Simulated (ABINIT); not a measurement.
The system is CaF2.

```
Ca F
1.0
     3.74957    0.00000    0.00000
     0.00000    3.74957    0.00000
     0.00000    0.00000    3.02289
Ca F
1 2
Cartesian
  0.0000 0.0000 1.5114
  1.8748 0.0000 0.0000
  0.0000 1.8748 0.0000
```

The cell comes from a database or a generator and needn't be the stable form of this composition.

Base run:

```yaml
Program: ABINIT 10.8.3 (patched build)
Functional: PBE
Potentials_or_basis: PseudoDojo NC SR PBE v0.4.1 standard
Cutoff: 952 eV
k_mesh: 5 × 5 × 7
Occupations: fermi-dirac, width 0.05 eV
Spin: no spin polarisation
```

Its results: band gap on the k mesh 5.27 eV, indirect (least direct gap 5.76 eV).

Q: The run is repeated on the same cell with these changes: potentials or basis from PseudoDojo NC SR PBE v0.4.1 standard to JTH PAW PBE v2.0; cutoff from 952 eV to 626 eV; k mesh from 5 × 5 × 7 to 7 × 7 × 9. What comes out?

A: Band gap on the k mesh 5.21 eV, indirect (least direct gap 5.75 eV).

Caveats: an odd mesh through Γ misses points on the zone boundary, where band edges often lie (some runs).

Wall time of the runs with 3 atoms in the input: PBE single point, 10 s on 4 MPI ranks of Arm Neoverse V1; PBE band structure, 45 s on one thread of Intel Xeon Platinum 8488C (Sapphire Rapids). Launch command of the longer: `abinit run.abi > log 2>&1`. Each time covers all that its run computed. The hosts were shared with other jobs.
